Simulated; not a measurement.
Runs of the program on SbPd. Symmetry: P6_3/mmc, No. 194, hexagonal system. Conventional cell: a = 4.075 Å, b = 4.075 Å, c = 5.591 Å, α = 90.00°, β = 90.00°, γ = 120.00°. Sb (site symmetry -6m2) is surrounded by 6 Pd at 2.74 Å. Pd (site symmetry -3m) has 6 Sb at 2.74 Å and 2 Pd at 2.80 Å as nearest neighbours.

| level | cutoff (eV) | gap on the mesh (eV) | pressure (GPa) | relaxed volume (Å³/atom) |
| --- | --- | --- | --- | --- |
| PBEsol | 420 | none | 0.0 | (b) |
| BLYP | 420 | none | 0.0 | (a) |
| revPBE | 420 | none | 0.0 | 21.54 |
| RPBE | 420 | none | 0.0 | 21.69 |
| PBE | 420 | none | 0.0 | 21.17 |
| LDA | 420 | none | 0.0 | 19.70 |
| r2SCAN | 500 | none | 0.0 | 20.64 |

Alike in all rows: task relaxation of cell and atoms; potentials or basis built-in PAW; no spin polarisation; cell relaxed; k mesh 8 × 8 × 5; smearing fermi-dirac 0.05 eV.

Question: Fill in the values left out.

Answer: (a) 22.70; (b) 20.19.

Caveats: the plane-wave basis is chosen anew once the cell has moved, so the energies of steps on either side of that aren't comparable; the PAW data sets come from PBE, with cores solved anew for the run's functional, which leaves a small shift of forces and pressure (some runs).

A k mesh can miss the band edges, and the runs leave out spin-orbit coupling on Pd, Sb.

A gap of «none» marks a metal or a gap under the smearing width.

Wall times with 4 atoms in the input: BLYP cell relaxation, 44 s; PBEsol cell relaxation, 51 s; PBE cell relaxation, 57 s; LDA cell relaxation, 61 s; RPBE cell relaxation, 64 s; r2SCAN cell relaxation, 69 s; revPBE cell relaxation, 1.8 min. They ran on one thread of Intel Xeon at 2.3 GHz. Each time covers all that its run computed. The hosts were shared, and the program was a development build.
